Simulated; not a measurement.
# C: one input, then a changed one

The cell is COD entry 9008564, as deposited and not checked against the literature; nothing was relaxed. The listed cell was then made from it by scaling, straining or moving an atom.

First run: DFT, PBE, PAW with the program's default frozen-core files, scalar-relativistic.

Command: `dft run input.yaml --threads 1 --pin off --max-ram 2048MiB --backend cpu --events-out ev --progress --plain --runs-dir out` The run took 20 s on 1 thread of Arm Neoverse V1, with other jobs on the host, peak memory 0.49 GiB.

```yaml
crystal:
  lattice:
    - [0.0, 1.7834, 1.7834]
    - [1.7834, 0.0, 1.7834]
    - [1.7834, 1.7834, 0.0]
  atoms:
    - { symbol: C, position: [0.5, 0.5, 0.5317197488] }
    - { symbol: C, position: [0.75, 0.75, 0.75] }
kpoints:
  mp_grid: { grid: [20, 20, 20] }
scf:
  occupations: { method: fermi_dirac, width: 0.08 }
hamiltonian:
  xc: pbe
  pseudopotentials: { kind: paw }
output:
  forces: true
  stress: true
  eigenvalues: true
  efg: { contact_densities: true }
  write_density: true
  write_potential: true
  elf: true
  volumetric_format: npy
```

Result: converged; pressure 3.99 GPa; largest force 2.974 eV/Å; gap on the k mesh 2.76 eV; 6 SCF iterations.

The input is then changed:

```diff
@@ -10,5 +10,6 @@
   mp_grid: { grid: [20, 20, 20] }
 scf:
-  occupations: { method: fermi_dirac, width: 0.08 }
+  occupations: { method: fermi_dirac, width: 0.025 }
+  mixing: { preconditioner: resta }
 hamiltonian:
   xc: pbe
@@ -19,7 +20,5 @@
   eigenvalues: true
   efg: { contact_densities: true }
-  write_density: true
-  write_potential: true
-  elf: true
-  volumetric_format: npy
+basis:
+  ecutwfc: "25.7 Ry"
```

What does the second run give?

It converged; energy at zero smearing +27.5 meV/atom from the first run; pressure 3.14 GPa; largest force 3.003 eV/Å; gap on the k mesh 2.77 eV; 6 SCF iterations.
